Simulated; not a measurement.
# WO3 (Pm-3m): further runs

Aim: see how the results for WO3 move with the level of theory and the settings. Levels: PBE, revPBE, BLYP. Tasks: elastic constants, band structure.

Everything below comes from runs of the program. Logs are shortened: lines on timing, memory, paths and dates and some standing lists are left out, and cuts for length are marked.

**1. The crystal as given**

It takes space group Pm-3m (No. 221, cubic). The conventional cell has a = 3.806 Å, b = 3.806 Å, c = 3.806 Å, α = 90.00°, β = 90.00°, γ = 90.00°. W (site symmetry m-3m) is surrounded by 6 O at 1.90 Å. Around O (site symmetry 4/mmm) lie 2 W at 1.90 Å.

The cell comes from a database or a generator and needn't be the stable form of this composition.

**2. Elastic constants, PBE**

input.yaml

```yaml
crystal:
  lattice:
    - [3.80620475, 0.0, 0.0]
    - [0.0, 3.80620475, 0.0]
    - [0.0, 0.0, 3.80620475]
  atoms:
    - { symbol: W, position: [0.0, 0.0, 0.0] }
    - { symbol: O, position: [0.5, 0.0, 0.0] }
    - { symbol: O, position: [0.0, 0.5, 0.0] }
    - { symbol: O, position: [0.0, 0.0, 0.5] }
hamiltonian:
  xc: pbe
  pseudopotentials: { kind: paw }
kpoints:
  mp_grid: { grid: [5, 5, 5] }
scf:
  occupations: { method: fixed }
output:
  forces: true
  stress: true
elastic:
  mode: relaxed_ion
  stencil: two_point
```

Potentials or basis: built-in PAW.

Launch:

```sh
> dft run input.yaml --threads 2 --pin off --max-ram 5632MiB --backend cpu --events-out ev --progress --plain --runs-dir out
```

Standard output:

```text
Warning: RAYON_NUM_THREADS=2 ignored (pool sized by the plan → 2); use --threads N
Engine: dft, x86_64-unknown-linux-gnu
Pseudopotentials: kind: paw
Pseudopotential: W, paw, valence charge 14, recommended cutoff 420 eV (normal), W.paw
Pseudopotential: O, paw, valence charge 6, recommended cutoff 420 eV (normal), O.paw
Functional definition: PBE
  parameter kappa = 0.804
  parameter beta = 0.06672455060314922
  exchange = pbe_x(kappa = kappa, mu = beta*pi^2/3)
  correlation = pbe_c(beta = beta)
Crystal: 4 atoms, lattice volume = 55.141 Å³
Basis set: ecut = 420 eV, 1045 PW (Γ), exchange–correlation on 54×54×54 points (8 copies of the dense FFT grid, shifted against one another)
Bands: 20, of which v1, the nominal top of the filled ones, is band 16 counted from 1 (15 counted from 0)
Symmetry: 48 space group operations
Space group: Pm-3m (ITA 221), of the structure as read, at distance tolerance 3.8e-5 Å
k-points: 10 of 125
Non-local potential: W, projectors of the file, l = 0: 3, l = 1: 2, l = 2: 2, l = 3: 1
Non-local potential: O, projectors of the file, l = 0: 2, l = 1: 2, l = 2: 1
PAW form: soft (Blöchl's): semilocal exchange-correlation on the pseudo side does not see the compensation charge
PAW one-centre angular grid: W, 590 points (default); XC on 64 Gauss nodes
PAW one-centre angular grid: O, 110 points (default); XC on 64 Gauss nodes
Initial density: superposition of atomic densities (neutral atoms: chi_scale 0, normalization atom), corrected by the library's trained network
Initial wavefunctions: pseudopotential atomic-orbital guess
Functional: x = pbe(κ = 0.804, μ = 0.2195149727645171), c = pbe(β = 0.06672455060314922)
SCF iter   1: F=—  HF=-12088.237281 eV  |F-HF|=—  |Δ(HF+E_count)|=         —  Δρ=3.52e-3  dr2=2.53e-3  ethr=1.77e-3  ⟨swp⟩=4.6  Hψ=872  notcnv=0  defer=16
preconditioner: auto → Resta (q_TF=auto, 2.492 Å⁻¹)  ε∞=5.7  [insulator: Δε(μ)=0.785 eV  Ē_g=11.316 eV  n_scr=18 (ndim 8)  ℏωp=24.5 eV  f_vac=0.201  ε∞_Penn≈5.7]
SCF iter   2: F=—  HF=-12088.237191 eV  |F-HF|=—  |Δ(HF+E_count)|=   8.94e-5  Δρ=1.78e-3  dr2=4.59e-4  ethr=7.89e-6  ⟨swp⟩=2.0  Hψ=430  notcnv=0  defer=15
SCF iter   3: F=—  HF=-12088.237077 eV  |F-HF|=—  |Δ(HF+E_count)|=   1.14e-4  Δρ=8.43e-4  dr2=1.23e-4  ethr=1.43e-6  ⟨swp⟩=2.0  Hψ=315  notcnv=0  defer=15
SCF iter   4: F=—  HF=-12088.237050 eV  |F-HF|=—  |Δ(HF+E_count)|=   2.70e-5  Δρ=7.18e-5  dr2=1.92e-6  ethr=3.83e-7  ⟨swp⟩=2.4  Hψ=290  notcnv=0  defer=7
SCF iter   5: F=—  HF=-12088.235999 eV  |F-HF|=—  |Δ(HF+E_count)|=   1.05e-3  Δρ=4.42e-5  dr2=5.92e-7  ethr=6.00e-9  ⟨swp⟩=2.8  Hψ=369  notcnv=0  defer=7
SCF iter   6: F=—  HF=-12088.235999 eV  |F-HF|=—  |Δ(HF+E_count)|=   3.91e-8  Δρ=1.35e-5  dr2=6.19e-8  ethr=1.85e-9  ⟨swp⟩=2.1  Hψ=282  notcnv=0  defer=7
SCF iter   7: F=—  HF=-12088.235999 eV  |F-HF|=—  |Δ(HF+E_count)|=   7.92e-9  Δρ=1.57e-6  dr2=1.31e-9  ethr=1.93e-10  ⟨swp⟩=2.0  Hψ=309  notcnv=0  defer=7
SCF iter   8: F=—  HF=-12088.235999 eV  |F-HF|=—  |Δ(HF+E_count)|=  7.40e-10  Δρ=8.28e-7  dr2=1.47e-10  ethr=4.10e-12  ⟨swp⟩=2.3  Hψ=297  notcnv=0  defer=7
SCF iter   9: F=—  HF=-12088.235999 eV  |F-HF|=—  |Δ(HF+E_count)|=  3.27e-11  Δρ=8.50e-8  dr2=2.33e-12  ethr=4.61e-13 (applied; sched 1.00e-12)  ⟨swp⟩=2.1  Hψ=275  notcnv=0  defer=7
SCF iter  10: F=-12088.235999 eV  HF=-12088.235999 eV  |F-HF|=1.82e-12  |Δ(HF+E_count)|=  1.82e-12  Δρ=7.07e-9  dr2=1.93e-14  ethr=1.00e-12  ⟨swp⟩=7.1  Hψ=1092  notcnv=0
SCF 1 converged in 10 iterations: F = -12088.235999 eV  dr2 = 1.93e-14
Crystal: 4 atoms, lattice volume = 55.031 Å³
Symmetry: 16 space group operations
k-points: 18 of 125
Initial density: handed on by an earlier stage of this run
Initial wavefunctions: those handed on with the density
[... 2 lines left out ...]
preconditioner: auto → Resta (q_TF=auto, 2.493 Å⁻¹)  ε∞=5.7  [insulator: Δε(μ)=0.759 eV  Ē_g=11.323 eV  n_scr=18 (ndim 8)  ℏωp=24.5 eV  f_vac=0.200  ε∞_Penn≈5.7]
[... 9 lines left out ...]
SCF 2 converged in 10 iterations: F = -12088.232710 eV  dr2 = 2.24e-14
Crystal: 4 atoms, lattice volume = 55.252 Å³
[... 2 lines left out ...]
preconditioner: auto → Resta (q_TF=auto, 2.491 Å⁻¹)  ε∞=5.7  [insulator: Δε(μ)=0.749 eV  Ē_g=11.283 eV  n_scr=18 (ndim 8)  ℏωp=24.5 eV  f_vac=0.202  ε∞_Penn≈5.7]
[... 7 lines left out ...]
SCF 3 converged in 8 iterations: F = -12088.238007 eV  dr2 = 8.04e-14
Symmetry: 8 space group operations
k-points: 27 of 125
[... 2 lines left out ...]
preconditioner: auto → Resta (q_TF=auto, 2.492 Å⁻¹)  ε∞=5.7  [insulator: Δε(μ)=0.753 eV  Ē_g=11.302 eV  n_scr=18 (ndim 8)  ℏωp=24.5 eV  f_vac=0.201  ε∞_Penn≈5.7]
[... 8 lines left out ...]
SCF iter  10: F=-12088.235712 eV  HF=-12088.235712 eV  |F-HF|=0.00e0  |Δ(HF+E_count)|=  3.64e-12  Δρ=2.88e-9  dr2=3.27e-15  ethr=1.00e-12  ⟨swp⟩=4.9  Hψ=1962  notcnv=0
SCF 4 converged in 10 iterations: F = -12088.235712 eV  dr2 = 3.27e-15
iter 1 solved again at ethr=3.40e-10 eV; its pass at ethr=3.10e-3 eV (dr2=1.09e-7 eV) is discarded
SCF iter   1: F=—  HF=-12088.236761 eV  |F-HF|=—  |Δ(HF+E_count)|=         —  Δρ=2.94e-5  dr2=1.00e-7  ethr=3.40e-10  ⟨swp⟩=2.9  Hψ=2630  notcnv=0  defer=27
SCF iter   2: F=—  HF=-12088.235712 eV  |F-HF|=—  |Δ(HF+E_count)|=   1.05e-3  Δρ=1.77e-5  dr2=8.28e-8  ethr=3.12e-10  ⟨swp⟩=3.0  Hψ=1228  notcnv=0  defer=27
SCF iter   3: F=—  HF=-12088.235712 eV  |F-HF|=—  |Δ(HF+E_count)|=   6.63e-8  Δρ=9.46e-6  dr2=8.23e-9  ethr=2.59e-10  ⟨swp⟩=3.0  Hψ=879  notcnv=0  defer=27
SCF iter   4: F=—  HF=-12088.235712 eV  |F-HF|=—  |Δ(HF+E_count)|=   8.58e-8  Δρ=3.35e-6  dr2=9.54e-10  ethr=2.57e-11  ⟨swp⟩=2.7  Hψ=868  notcnv=0  defer=27
SCF iter   5: F=—  HF=-12088.235712 eV  |F-HF|=—  |Δ(HF+E_count)|=   1.19e-8  Δρ=2.09e-7  dr2=2.21e-11  ethr=2.98e-12  ⟨swp⟩=2.7  Hψ=912  notcnv=0  defer=27
SCF iter   6: F=—  HF=-12088.235712 eV  |F-HF|=—  |Δ(HF+E_count)|=  3.64e-12  Δρ=7.24e-8  dr2=2.38e-12  ethr=6.90e-14 (applied; sched 1.00e-12)  ⟨swp⟩=2.6  Hψ=912  notcnv=0  defer=27
SCF iter   7: F=—  HF=-12088.235712 eV  |F-HF|=—  |Δ(HF+E_count)|=    0.00e0  Δρ=7.03e-8  dr2=2.23e-12  ethr=7.43e-15 (applied; sched 1.00e-12)  ⟨swp⟩=2.0  Hψ=851  notcnv=0  defer=27
SCF iter   8: F=-12088.235712 eV  HF=-12088.235712 eV  |F-HF|=3.64e-12  |Δ(HF+E_count)|=  1.82e-12  Δρ=1.35e-8  dr2=7.43e-14  ethr=1.00e-12  ⟨swp⟩=3.6  Hψ=2205  notcnv=0
SCF 5 converged in 8 iterations: F = -12088.235712 eV  dr2 = 7.43e-14
SCF converged after 10 iterations
Free energy (F): -12088.235999 eV
Harris-Foulkes:  -12088.235999 eV  (|F-HF|=1.82e-12)
Internal energy: -12088.235999 eV  (E = F + TS)
E sigma→0 (E₀):  -12088.235999 eV
Fermi energy:    5.959324 eV
--- Per-component energies (eV) ---
  E_band       = -350.119006
  E_kinetic    = 970.629907
  E_local      = -2721.443528  (includes V_loc(G=0)·N_el)
  E_nonlocal   = 140.850885
  E_hartree    = 1003.685456
  E_xc         = -485.362728
  E_vxc        = -517.091097  (∫ρ·V_xc dr)
  E_paw        = -9035.555582  (= ΣΔE_a)
  E_vpaw       = -230.443512  (= ΣTr[D̂ρ^β])
  E_aug_tail   = 0.007428  (compensation charges beyond the density's cutoff)
  E_ewald      = -1961.047836
  E_smearing   = -0.000000  (= −TS)
  E_closure    = 0.000000  (closes the sum)
  Σ components = -12088.235999   (vs F -12088.235999, Δ=0.00e0)
--- Forces (eV/Å), atoms counted from 1 ---
  atom   1  W     -0.00000000     0.00000000     0.00000000
  atom   2  O      0.00000000    -0.00000000     0.00000000
  atom   3  O      0.00000000     0.00000000     0.00000000
  atom   4  O      0.00000000    -0.00000000     0.00000000
  max |Σ_I F_I| component: 1.19e-29 eV/Å
--- Stress (GPa, compression-positive) ---
        3.785785       0.000000       0.000000
        0.000000       3.785785       0.000000
        0.000000       0.000000       3.785785
  P = ⅓ Tr σ = 3.7858 GPa (37.858 kbar)
--- Band table (eV; the first three rows and the last of 10) ---
  k-point 0: bands = ["-68.7213", "-32.9269", "-32.9269", "-32.9269", "-12.3511", "-11.5632", "-11.5632", "2.9999", "2.9999", "2.9999", "4.9166", "4.9166", "4.9166", "5.0492", "5.0492", "5.0492", "6.7130", "6.7130", "6.7130", "11.6956"]
  k-point 1: bands = ["-68.7212", "-32.9526", "-32.9257", "-32.9257", "-12.1984", "-11.5559", "-11.2587", "1.6978", "2.9208", "2.9208", "4.0050", "4.0050", "4.2035", "4.8114", "5.0106", "5.0106", "6.7316", "8.2028", "8.2028", "11.7000"]
  k-point 2: bands = ["-68.7211", "-32.9934", "-32.9237", "-32.9237", "-12.0763", "-11.5439", "-10.4960", "-0.5426", "2.6141", "2.6141", "3.4599", "3.4599", "3.7048", "4.6502", "5.0208", "5.0208", "6.7619", "9.9075", "9.9075", "11.7071"]
  k-point 9: bands = ["-68.7207", "-32.9863", "-32.9862", "-32.9862", "-10.5105", "-10.4135", "-10.4135", "-0.6651", "-0.6651", "-0.0660", "0.9009", "0.9402", "0.9402", "5.8892", "5.8892", "5.9593", "11.1255", "11.2216", "11.2216", "15.5845"]
--- Elastic constants: 2 strain directions × 2 members + reference (group order 48) ---
  dense FFT box of the reference and of every strained cell: 27×27×27
  strains applied: 11, 23; error gains: componentwise 1.00 (the most a stress slope's error grows in a printed constant), spectral 1.73 (1 for all six strains in a standard setting)
  C = ∂σ_k/∂η_j (tension-positive GPa; Voigt order 11 22 33 23 13 12):
       650.903     49.667     49.667     -0.000     -0.000     -0.000
        49.667    650.903     49.667     -0.000     -0.000     -0.000
        49.667     49.667    650.903     -0.000     -0.000     -0.000
         0.000     -0.000      0.000     68.326     -0.000      0.000
         0.000      0.000     -0.000      0.000     68.326      0.000
        -0.000      0.000     -0.000      0.000      0.000     68.326
  reference stress σ⁰ (GPa):     -3.786     -3.786     -3.786     -0.000     -0.000     -0.000
  C* (energy form; C + prestress term) asymmetry max|C*_kj − C*_jk| = 1.421e-14 GPa — a small one proves nothing (zero by symmetry where the batch's group is 432, −43m or m−3m); a large one is finite-difference/SCF noise where every solve meets its electron count
  moduli (Voigt/Reuss/Hill, GPa): K = 250.08/250.08/250.08   G = 161.24/98.89/130.07   E = 332.55   ν = 0.278
  mechanically stable: yes (min eigenvalue of sym C = 68.33 GPa)
  strain η (Voigt 11):  stress-route row diagonal C_11 = 650.90 GPa, energy-path curvature d²(F+E_count+ΔE)/dδ²/Ω₀ = 652.21 GPa
         δ    σ_11 (GPa)             F (eV)   n_scf  n_hpsi   n_pw
    -2.000e-3      -5.0990      -12088.2327098      10    7842   1090   relax 0 steps, max|allowed force component| 9.47e-30 eV/Å
     2.000e-3      -2.4954      -12088.2380075       8    7112   1094   relax 0 steps, max|allowed force component| 7.33e-30 eV/Å
  strain η (Voigt 23):  stress-route row diagonal C_44 = 68.33 GPa, energy-path curvature d²(F+E_count+ΔE)/dδ²/Ω₀ = 71.11 GPa
         δ    σ_23 (GPa)             F (eV)   n_scf  n_hpsi   n_pw
    -2.000e-3      -0.1367      -12088.2357123      10   12030   1093   relax 0 steps, max|allowed force component| 2.37e-30 eV/Å
     2.000e-3       0.1367      -12088.2357123       8   10923   1093   relax 0 steps, max|allowed force component| 2.37e-30 eV/Å
```

Run time: 8.7 s. Hardware: 2 threads of Intel Xeon at 2.50GHz (Skylake/Cascade Lake), shared host; peak memory 0.36 GiB.

Results:

```yaml
Free_energy: -12088.2360 eV
Pressure: 3.8 GPa
Band_gap_on_the_k_mesh: 0.75 eV, indirect (least direct gap 1.66 eV)
Elastic_constants_C11_C12_C44: 651, 50, 68 GPa
Voigt_bulk_modulus: 250 GPa
```

Elastic tensor in Voigt notation (GPa, in the Cartesian axes of the cell as first typed):
```
651  50  50   0   0   0
 50 651  50   0   0   0
 50  50 651   0   0   0
  0   0   0  68   0   0
  0   0   0   0  68   0
  0   0   0   0   0  68
```

Caveat: the cell is more than 3 GPa from zero pressure, which shifts response properties; odd divisions of the mesh miss points on the zone boundary, where band edges often lie, so the gap on the mesh can be too wide; the pressure holds a Pulay correction of +0.7 GPa for the finite cutoff; spin-orbit coupling is left out, which moves the levels of the heavy elements.

**3. Band structure, revPBE**

input.yaml

```yaml
crystal:
  lattice:
    - [3.80620475, 0.0, 0.0]
    - [0.0, 3.80620475, 0.0]
    - [0.0, 0.0, 3.80620475]
  atoms:
    - { symbol: W, position: [0.0, 0.0, 0.0] }
    - { symbol: O, position: [0.5, 0.0, 0.0] }
    - { symbol: O, position: [0.0, 0.5, 0.0] }
    - { symbol: O, position: [0.0, 0.0, 0.5] }
hamiltonian:
  xc: revpbe
  pseudopotentials: { kind: paw }
kpoints:
  mp_grid: { grid: [7, 7, 7] }
  band_path:
    path:
      - [[0.0, 0.0, 0.0], [0.0, 0.5, 0.0], [0.5, 0.5, 0.0], [0.0, 0.0, 0.0], [0.5, 0.5, 0.5], [0.0, 0.5, 0.0]]
      - [[0.5, 0.5, 0.0], [0.5, 0.5, 0.5]]
    npoints: 14
scf:
  occupations: { method: fermi_dirac, width: 0.05 }
  n_extra_bands: 10
output:
  forces: true
  stress: true
  eigenvalues: true
  fatbands: true
```

Potentials or basis: built-in PAW.

Launch:

```sh
> dft run input.yaml --threads 2 --pin off --max-ram 5632MiB --backend cpu --events-out ev --progress --plain --runs-dir out
```

Run time: 6 s. Hardware: 2 threads of Intel Xeon at 2.50GHz (Skylake/Cascade Lake), shared host; peak memory 0.35 GiB.

The run converged. Its results:

- Free energy: -12101.1610 eV
- Pressure: 6.3 GPa
- Band gap on the k mesh: 0.74 eV, indirect (least direct gap 1.70 eV)
- Band gap along the path: 0.68 eV, indirect (least direct gap 1.70 eV)

Levels at the corners of the path, in eV from the valence-band top:
```tsv
point	band 12	band 13	band 14	band 15	band 16	band 17	band 18	band 19	band 20	band 21
Γ	-1.16	-1.16	-1.02	-1.02	-1.02	0.68	0.68	0.68	5.62	5.62
X	-2.65	-2.40	-1.44	-1.05	-1.05	0.73	4.13	4.13	5.63	8.61
M	-3.46	-2.19	-1.87	-1.87	-0.01	4.15	4.15	5.51	7.10	11.18
Γ	-1.16	-1.16	-1.02	-1.02	-1.02	0.68	0.68	0.68	5.62	5.62
R	-5.33	-5.33	0.00	0.00	0.00	5.53	5.53	5.53	9.55	12.59
X	-2.65	-2.40	-1.44	-1.05	-1.05	0.73	4.13	4.13	5.63	8.61
M	-3.46	-2.19	-1.87	-1.87	-0.01	4.15	4.15	5.51	7.10	11.18
R	-5.33	-5.33	0.00	0.00	0.00	5.53	5.53	5.53	9.55	12.59
```

Caveat: the k mesh misses the band edges, so the gap on the mesh is wider than the one along the path; the pressure holds a Pulay correction of +0.6 GPa for the finite cutoff; spin-orbit coupling is left out, which moves the levels of the heavy elements; the PAW data sets come from PBE, with cores solved anew for the run's functional, which leaves a small shift of forces and pressure.

**4. Band structure, BLYP**

input.yaml: that of step 3 with these lines changed.

```diff
@@ -11,3 +11,3 @@
 hamiltonian:
-  xc: revpbe
+  xc: blyp
   pseudopotentials: { kind: paw }
@@ -27,2 +27,2 @@
   eigenvalues: true
-  fatbands: true
+  fatbands: false
```

Launch:

```sh
> dft run input.yaml --threads 2 --pin off --max-ram 5632MiB --backend cpu --events-out ev --progress --plain --runs-dir out
```

Wall time 4.7 s (2 threads of Intel Xeon at 2.50GHz (Skylake/Cascade Lake), shared host); peak memory 0.34 GiB.

It converged, with:

* Free energy: -12118.7511 eV
* Pressure: 8.7 GPa
* Band gap on the k mesh: 0.75 eV, indirect (least direct gap 1.72 eV)
* Band gap along the path: 0.68 eV, indirect (least direct gap 1.72 eV)

Levels at the corners of the path, in eV from the valence-band top:
```tsv
point	band 12	band 13	band 14	band 15	band 16	band 17	band 18	band 19	band 20	band 21
Γ	-1.15	-1.15	-1.04	-1.04	-1.04	0.68	0.68	0.68	5.65	5.65
X	-2.64	-2.42	-1.45	-1.06	-1.06	0.74	4.09	4.09	5.66	8.61
M	-3.44	-2.20	-1.88	-1.88	-0.01	4.11	4.11	5.44	7.13	10.75
Γ	-1.15	-1.15	-1.04	-1.04	-1.04	0.68	0.68	0.68	5.65	5.65
R	-5.32	-5.32	0.00	0.00	0.00	5.47	5.47	5.47	9.16	12.48
X	-2.64	-2.42	-1.45	-1.06	-1.06	0.74	4.09	4.09	5.66	8.61
M	-3.44	-2.20	-1.88	-1.88	-0.01	4.11	4.11	5.44	7.13	10.75
R	-5.32	-5.32	0.00	0.00	0.00	5.47	5.47	5.47	9.16	12.48
```

Caveat: the k mesh misses the band edges, so the gap on the mesh is wider than the one along the path; the pressure holds a Pulay correction of +0.8 GPa for the finite cutoff; spin-orbit coupling is left out, which moves the levels of the heavy elements; the PAW data sets come from PBE, with cores solved anew for the run's functional, which leaves a small shift of forces and pressure. Expect the measured gap to be larger: semilocal functionals such as BLYP lack the derivative discontinuity.

**5. Overview**

| task | level | k mesh | smearing | atoms under strain | points for each segment of the path | gap on the mesh (eV) | pressure (GPa) |
| --- | --- | --- | --- | --- | --- | --- | --- |
| elastic constants | PBE | 5 × 5 × 5 | fixed | relaxed | - | 0.75 | 3.8 |
| band structure | revPBE | 7 × 7 × 7 | fermi-dirac 0.05 eV | - | 14 | 0.74 | 6.3 |
| band structure | BLYP | 7 × 7 × 7 | fermi-dirac 0.05 eV | - | 14 | 0.75 | 8.7 |

Alike in all rows: potentials or basis built-in PAW; no spin polarisation; cell as given; cutoff (eV) 420.

On the cell as given the gap runs from 0.68 eV (revPBE) to 0.75 eV (PBE); the meshes differ, which moves gaps too. The pressure there spans 3.8 GPa (PBE) to 8.7 GPa (BLYP); a positive pressure means that this level wants a larger cell, a negative one a smaller.

Caveats: spin-orbit coupling is left out, which moves the levels of the heavy elements; the k mesh misses the band edges, so the gap on the mesh is wider than the one along the path (some runs); the PAW data sets come from PBE, with cores solved anew for the run's functional, which leaves a small shift of forces and pressure (some runs); the cell is more than 3 GPa from zero pressure, which shifts response properties (some runs); odd divisions of the mesh miss points on the zone boundary, where band edges often lie, so the gap on the mesh can be too wide (some runs).

Absolute energies hang on the potentials; compare differences alone.
